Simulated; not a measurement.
# TePd (P6_3/mmc): further runs

Runs on TePd. Level: LDA. Tasks: single point, equation of state.

Everything below comes from runs of the program. Logs are shortened: lines on timing, memory, paths and dates and some standing lists are left out, and cuts for length are marked.

### 1 The structure

Symmetry: P6_3/mmc, No. 194, hexagonal system. The conventional cell has a = 4.152 Å, b = 4.152 Å, c = 5.672 Å, α = 90.00°, β = 90.00°, γ = 120.00°. Te (site symmetry -6m2) has 6 Pd at 2.79 Å as nearest neighbours. Around Pd (site symmetry -3m) lie 6 Te at 2.79 Å and 2 Pd at 2.84 Å.

### 2 Single point, LDA, 19.90 Å³/atom (volume scaled by 0.94)

Input file input.yaml:

```yaml
crystal:
  lattice:
    - [4.067339482, 0.0, 0.0]
    - [-2.033669741, 3.5224193173, 0.0]
    - [0.0, 0.0, 5.55611445]
  atoms:
    - { symbol: Te, position: [0.6666666667, 0.3333333333, 0.75] }
    - { symbol: Te, position: [0.3333333333, 0.6666666667, 0.25] }
    - { symbol: Pd, position: [0.0, 0.0, 0.5] }
    - { symbol: Pd, position: [0.0, 0.0, 0.0] }
kpoints:
  mp_grid: { grid: [7, 7, 5] }
scf:
  occupations: { method: fermi_dirac, width: 0.05 }
hamiltonian:
  xc: lda
  pseudopotentials: { kind: all_electron, lapw: { basis_error: 0.002 } }
output:
  forces: true
  stress: true
  eigenvalues: true
```

Potentials or basis: all-electron LAPW, scalar-relativistic.

The run is started by

```console
> dft run input.yaml --threads 2 --pin off --max-ram 8192MiB --backend cpu --events-out ev --progress --plain --runs-dir out
```

Standard output:

```text
Warning: RAYON_NUM_THREADS=2 ignored (pool sized by the plan → 2); use --threads N
LAPW: plane waves up to 8.093 Å⁻¹, error target 2.0e-3 eV per atom; small_component_spin mean_spin; Pd in spheres of 1.371 Å, 28 of its electrons in bands, Dirac shells []; Te in spheres of 1.358 Å, 24 of its electrons in bands, Dirac shells [] (how accurate: hamiltonian.pseudopotentials.lapw.basis_error, Limitations)
Engine: dft, x86_64-unknown-linux-gnu
Pseudopotentials: kind: all_electron
Pseudopotential: Te, LAPW, valence charge 24, lapw/all_electron/scalar/gaussian/Te, Koelling and Harmon's equation, gaussian nucleus
Pseudopotential: Pd, LAPW, valence charge 28, lapw/all_electron/scalar/gaussian/Pd, Koelling and Harmon's equation, gaussian nucleus
Functional definition: SPW92
  exchange = slater_x
  correlation = pw_c
Crystal: 4 atoms, lattice volume = 79.602 Å³
Basis set: ecut = 249.51997267605574 eV, 687 PW (Γ), exchange–correlation at level 2
Bands: 63, of which v1, the nominal top of the filled ones, is band 52 counted from 1 (51 counted from 0)
Symmetry: 24 space group operations
Space group: P63/mmc (ITA 194), of the structure as read, at distance tolerance 4.3e-5 Å
k-points: 24 of 245
Non-local potential: Te, projectors of the file, none
Non-local potential: Pd, projectors of the file, none
Initial density: superposition of atomic densities (chi_scale 0.1, normalization cell, long waves kept (reshape's long-wave potential 0.00 eV rms))
Initial wavefunctions: plane waves of lowest kinetic energy (no species holds an atomic orbital)
Functional: x = slater, c = lda
iter 1 solved again at ethr=3.81e-3 eV; its pass at ethr=1.00e-1 eV (dr2=3.96e0 eV) is discarded
SCF iter   1: F=—  HF=-643825.394076 eV  |F-HF|=—  |Δ(HF+E_count)|=         —  Δρ=5.51e-2  dr2=3.97e0  ethr=3.81e-3  ⟨swp⟩=2.0  Hψ=9489  notcnv=0
preconditioner: auto → LDOS  [metal: Δε(μ)=0.054 eV  Ē_g=10.389 eV  σ=0.050 eV  W_gap=0.26  n_scr=22 (ndim 8)  ℏωp=23.5 eV  f_vac=0.048  D(μ)=3.18/eV (n_scr^D=22)  β→1.0]
iter 2 solved again at ethr=3.18e-4 eV; its pass at ethr=3.81e-3 eV (dr2=3.30e-1 eV) is discarded
SCF iter   2: F=—  HF=-643822.963384 eV  |F-HF|=—  |Δ(HF+E_count)|=    2.43e0  Δρ=1.59e-2  dr2=3.30e-1  ethr=3.18e-4  ⟨swp⟩=2.0  Hψ=7538  notcnv=0
SCF iter   3: F=—  HF=-643822.241875 eV  |F-HF|=—  |Δ(HF+E_count)|=   7.22e-1  Δρ=4.54e-3  dr2=1.45e-2  ethr=3.17e-4  ⟨swp⟩=3.0  Hψ=4572  notcnv=0
SCF iter   4: F=—  HF=-643822.157249 eV  |F-HF|=—  |Δ(HF+E_count)|=         —  Δρ=1.34e-3  dr2=2.15e-3  ethr=1.39e-5  ⟨swp⟩=2.8  Hψ=4419  notcnv=0
the basis was enlarged: its passes take 179.2 KiB over the memory plan, 2 of 2 planned eigensolver slots
SCF iter   5: F=—  HF=-643822.154434 eV  |F-HF|=—  |Δ(HF+E_count)|=   2.81e-3  Δρ=2.86e-4  dr2=9.90e-5  ethr=2.06e-6  ⟨swp⟩=2.0  Hψ=4378  notcnv=0
SCF iter   6: F=—  HF=-643822.154353 eV  |F-HF|=—  |Δ(HF+E_count)|=   8.19e-5  Δρ=7.11e-5  dr2=4.17e-6  ethr=9.52e-8  ⟨swp⟩=2.0  Hψ=4378  notcnv=0
SCF iter   7: F=-643822.154353 eV  HF=-643822.154353 eV  |F-HF|=3.39e-8  |Δ(HF+E_count)|=   3.85e-7  Δρ=9.76e-6  dr2=2.61e-8  ethr=4.01e-9  ⟨swp⟩=2.0  Hψ=4378  notcnv=0
SCF 1 converged in 7 iterations: F = -643822.154353 eV  dr2 = 2.61e-8
SCF converged after 7 iterations
Free energy (F): -643822.154353 eV
Harris-Foulkes:  -643822.154353 eV  (|F-HF|=3.39e-8)
Internal energy: -643822.137097 eV  (E = F + TS)
E sigma→0 (E₀):  -643822.145725 eV
Entropy (-TS):   -0.017255 eV (-4.314 meV/atom)
Fermi energy:    18.396218 eV
--- Per-component energies (eV) ---
  E_band       = -8403.401254
  E_kinetic    = 676340.197744
  E_xc         = -16864.797423
  E_electrostatic = -1303297.537419  (all electrons and nuclei)
  E_smearing   = -0.017255  (= −TS)
  E_closure    = 0.000000  (closes the sum)
  E_atoms      = -643802.931586  (free atoms, spherical and without spin; not in F)
  Σ components = -643822.154353   (vs F -643822.154353, Δ=0.00e0)
  Basis errors (estimates in eV, not in F): energy 6.5e-4 per atom: plane waves 5.9e-4 (3.3e-4 summed), levels above the bands 2.9e-89, relativity 8.7e-9, radial functions 6.3e-5, core shells 6.4e-8; eigenvalues (radial functions only) 2.1e-6; not estimated: angular momenta, meshes, grids; target (lapw.basis_error) 2.0e-3; muffin-tin radii Pd 1.371 Å, Te 1.358 Å
--- Forces (eV/Å), atoms counted from 1 ---
  atom   1  Te    -0.00000000    -0.00000000     0.00000000
  atom   2  Te     0.00000000     0.00000000    -0.00000000
  atom   3  Pd     0.00000000     0.00000000     0.00000000
  atom   4  Pd     0.00000000    -0.00000000    -0.00000000
  max |Σ_I F_I| component: 4.63e-18 eV/Å
--- Stress (GPa, compression-positive) ---
        4.909029       0.000000      -0.000000
        0.000000       4.909029      -0.000000
       -0.000000      -0.000000       3.556651
  P = ⅓ Tr σ = 4.4582 GPa (44.582 kbar)
--- Band table (eV; the first three rows and the last of 24) ---
  k-point 0: bands = ["-306.9305", "-306.9305", "-306.9305", "-306.9305", "-306.8861", "-306.8861", "-306.8861", "-306.8861", "-306.8755", "-306.8755", "-141.3592", "-141.3592", "-91.5815", "-91.5815", "-91.5815", "-91.5815", "-91.5739", "-91.5737", "-66.3766", "-66.3598", "-32.2944", "-32.2264", "-32.2264", "-32.2059", "-32.2059", "-32.0874", "-19.1868", "-19.1868", "-19.1847", "-19.1847", "-19.1837", "-19.1837", "-19.1693", "-19.1689", "-19.1689", "-19.1688", "4.2933", "6.9583", "11.3054", "12.4192", "12.4192", "13.3600", "14.2678", "14.2678", "14.7872", "14.7872", "15.9437", "15.9437", "17.1645", "17.1645", "18.0603", "18.8726", "20.2950", "20.2950", "20.5431", "22.0335", "23.5221", "23.5221", "26.5631", "26.5631", "26.8162", "27.4746", "28.3955"]
  k-point 1: bands = ["-306.9305", "-306.9305", "-306.9305", "-306.9305", "-306.8861", "-306.8861", "-306.8861", "-306.8861", "-306.8755", "-306.8755", "-141.3592", "-141.3592", "-91.5815", "-91.5815", "-91.5815", "-91.5815", "-91.5738", "-91.5737", "-66.3750", "-66.3614", "-32.2748", "-32.2244", "-32.2244", "-32.2078", "-32.2078", "-32.1074", "-19.1866", "-19.1866", "-19.1853", "-19.1853", "-19.1819", "-19.1819", "-19.1702", "-19.1702", "-19.1693", "-19.1688", "4.4612", "6.5226", "11.9287", "12.5693", "12.5693", "13.5446", "14.3802", "14.3802", "14.4113", "14.4113", "15.6066", "15.6066", "17.4741", "17.7988", "17.7988", "17.9535", "20.1430", "20.1430", "21.1143", "22.7831", "23.6321", "23.6321", "25.7841", "25.7841", "26.2792", "26.7754", "27.9512"]
  k-point 2: bands = ["-306.9305", "-306.9305", "-306.9305", "-306.9305", "-306.8861", "-306.8861", "-306.8861", "-306.8861", "-306.8755", "-306.8755", "-141.3592", "-141.3592", "-91.5815", "-91.5815", "-91.5815", "-91.5815", "-91.5738", "-91.5738", "-66.3708", "-66.3656", "-32.2234", "-32.2193", "-32.2193", "-32.2130", "-32.2130", "-32.1595", "-19.1863", "-19.1863", "-19.1859", "-19.1859", "-19.1781", "-19.1781", "-19.1737", "-19.1737", "-19.1691", "-19.1690", "4.9482", "5.6927", "13.0046", "13.0046", "13.1814", "13.6708", "13.6708", "13.8317", "14.6927", "14.6927", "15.1332", "15.1332", "16.5555", "16.6226", "18.8124", "18.8124", "19.6520", "19.6520", "22.2841", "23.3563", "23.9978", "23.9978", "24.7160", "24.7160", "25.2027", "25.4967", "29.2724"]
  k-point 23: bands = ["-306.9305", "-306.9305", "-306.9305", "-306.9305", "-306.8861", "-306.8861", "-306.8861", "-306.8861", "-306.8755", "-306.8755", "-141.3592", "-141.3592", "-91.5815", "-91.5815", "-91.5815", "-91.5815", "-91.5738", "-91.5738", "-66.3707", "-66.3656", "-32.2231", "-32.2214", "-32.2207", "-32.2150", "-32.2144", "-32.1594", "-19.1847", "-19.1845", "-19.1836", "-19.1828", "-19.1798", "-19.1791", "-19.1782", "-19.1743", "-19.1651", "-19.1651", "6.1563", "6.2533", "11.9119", "12.0667", "12.6534", "13.2246", "13.5935", "13.9164", "14.6934", "15.0479", "15.1181", "15.3663", "15.6439", "15.8132", "16.2157", "16.5499", "19.8207", "20.4785", "23.4478", "23.5140", "24.3648", "24.7037", "26.0140", "26.2458", "27.1309", "27.5195", "29.0089"]
```

Wall time 11 s (2 threads of AMD EPYC 7R43 (Zen 3), shared host); peak memory 0.52 GiB.

Results:

```yaml
Free_energy: -643822.1544 eV
Pressure: 4.5 GPa
Band_gap_on_the_k_mesh: none (metal or under the smearing width)
```

### 3 Single point, LDA, 20.32 Å³/atom (volume scaled by 0.96)

Edit input.yaml of step 2 so:

```diff
@@ -2,5 +2,5 @@
   lattice:
-    - [4.067339482, 0.0, 0.0]
-    - [-2.033669741, 3.5224193173, 0.0]
-    - [0.0, 0.0, 5.55611445]
+    - [4.0959836615, 0.0, 0.0]
+    - [-2.0479918308, 3.5472259044, 0.0]
+    - [0.0, 0.0, 5.5952433058]
   atoms:
```

Potentials or basis: all-electron LAPW, scalar-relativistic.

The run is started by

```console
> dft run input.yaml --threads 2 --pin off --max-ram 8192MiB --backend cpu --events-out ev --progress --plain --runs-dir out
```

It took 11 s on 2 threads of AMD EPYC 7R43 (Zen 3), shared host; peak memory 0.53 GiB.

It converged, with:

```
Free energy            : -643822.1855 eV
Pressure               : 1.5 GPa
Band gap on the k mesh : none (metal or under the smearing width)
```

### 4 Single point, LDA, 20.75 Å³/atom (volume scaled by 0.98)

Edit input.yaml of step 3 so:

```diff
@@ -2,5 +2,5 @@
   lattice:
-    - [4.0959836615, 0.0, 0.0]
-    - [-2.0479918308, 3.5472259044, 0.0]
-    - [0.0, 0.0, 5.5952433058]
+    - [4.1242327174, 0.0, 0.0]
+    - [-2.0621163587, 3.5716903044, 0.0]
+    - [0.0, 0.0, 5.63383241]
   atoms:
```

The run is started by

```console
> dft run input.yaml --threads 2 --pin off --max-ram 8192MiB --backend cpu --events-out ev --progress --plain --runs-dir out
```

Run time: 11 s. Hardware: 2 threads of AMD EPYC 7R43 (Zen 3), shared host; peak memory 0.53 GiB.

The run converged. Its results:

| Quantity | Value |
| --- | --- |
| Free energy | -643822.1872 eV |
| Pressure | -1.1 GPa |
| Band gap on the k mesh | none (metal or under the smearing width) |

### 5 Single point, LDA, 21.17 Å³/atom

Edit input.yaml of step 4 so:

```diff
@@ -2,5 +2,5 @@
   lattice:
-    - [4.1242327174, 0.0, 0.0]
-    - [-2.0621163587, 3.5716903044, 0.0]
-    - [0.0, 0.0, 5.63383241]
+    - [4.1521, 0.0, 0.0]
+    - [-2.07605, 3.5958240791, 0.0]
+    - [0.0, 0.0, 5.6719]
   atoms:
```

The run is started by

```console
> dft run input.yaml --threads 2 --pin off --max-ram 8192MiB --backend cpu --events-out ev --progress --plain --runs-dir out
```

Wall time 9.4 s (2 threads of AMD EPYC 7R43 (Zen 3), shared host); peak memory 0.5 GiB.

It converged, with:

```
Free energy            : -643822.1630 eV
Pressure               : -3.4 GPa
Band gap on the k mesh : none (metal or under the smearing width)
```

### 6 Single point, LDA, 21.59 Å³/atom (volume scaled by 1.02)

Edit input.yaml of step 5 so:

```diff
@@ -2,5 +2,5 @@
   lattice:
-    - [4.1521, 0.0, 0.0]
-    - [-2.07605, 3.5958240791, 0.0]
-    - [0.0, 0.0, 5.6719]
+    - [4.1795981524, 0.0, 0.0]
+    - [-2.0897990762, 3.6196381776, 0.0]
+    - [0.0, 0.0, 5.7094633464]
   atoms:
```

Potentials or basis: all-electron LAPW, scalar-relativistic.

The run is started by

```console
> dft run input.yaml --threads 2 --pin off --max-ram 8192MiB --backend cpu --events-out ev --progress --plain --runs-dir out
```

It took 9 s on 2 threads of AMD EPYC 7R43 (Zen 3), shared host; peak memory 0.5 GiB.

Results (log left out):

```
Free energy            : -643822.1160 eV
Pressure               : -5.4 GPa
Band gap on the k mesh : none (metal or under the smearing width)
```

### 7 Single point, LDA, 22.02 Å³/atom (volume scaled by 1.04)

Edit input.yaml of step 6 so:

```diff
@@ -2,5 +2,5 @@
   lattice:
-    - [4.1795981524, 0.0, 0.0]
-    - [-2.0897990762, 3.6196381776, 0.0]
-    - [0.0, 0.0, 5.7094633464]
+    - [4.2067391606, 0.0, 0.0]
+    - [-2.1033695803, 3.6431429802, 0.0]
+    - [0.0, 0.0, 5.7465388225]
   atoms:
```

The run is started by

```console
> dft run input.yaml --threads 2 --pin off --max-ram 8192MiB --backend cpu --events-out ev --progress --plain --runs-dir out
```

Wall time 9 s (2 threads of AMD EPYC 7R43 (Zen 3), shared host); peak memory 0.49 GiB.

It converged, with:

```yaml
Free_energy: -643822.0488 eV
Pressure: -7.2 GPa
Band_gap_on_the_k_mesh: none (metal or under the smearing width)
```

### 8 Single point, LDA, 22.44 Å³/atom (volume scaled by 1.06)

Edit input.yaml of step 7 so:

```diff
@@ -2,5 +2,5 @@
   lattice:
-    - [4.2067391606, 0.0, 0.0]
-    - [-2.1033695803, 3.6431429802, 0.0]
-    - [0.0, 0.0, 5.7465388225]
+    - [4.2335344, 0.0, 0.0]
+    - [-2.1167672, 3.6663483382, 0.0]
+    - [0.0, 0.0, 5.7831419675]
   atoms:
```

The run is started by

```console
> dft run input.yaml --threads 2 --pin off --max-ram 8192MiB --backend cpu --events-out ev --progress --plain --runs-dir out
```

It took 9.2 s on 2 threads of AMD EPYC 7R43 (Zen 3), shared host; peak memory 0.5 GiB.

The run converged. Its results:

| Item | Value |
| --- | --- |
| Free energy | -643821.9639 eV |
| Pressure | -8.8 GPa |
| Band gap on the k mesh | none (metal or under the smearing width) |

### 9 Equation of state, LDA

Potentials or basis: all-electron LAPW, scalar-relativistic.

No new run: the results of the series are fitted here.

Results:

```yaml
Equilibrium_volume: 20.56 Å³/atom
Bulk_modulus_at_fixed_shape_and_positions: 126 GPa
Pressure_derivative_of_the_bulk_modulus: 5.1
```

Energy against volume, from the lowest point:
```csv
volume (Å³/atom),energy (meV/atom)
19.900,8.22
20.324,0.44
20.747,0.00
21.171,6.05
21.594,17.81
22.018,34.60
22.441,55.82
```

Caveat: the cell was scaled at fixed shape and fractional positions, which overstates the stiffness of a crystal with free parameters, most of all of layers and chains. Spin-orbit coupling is left out, which matters for the levels of Te.
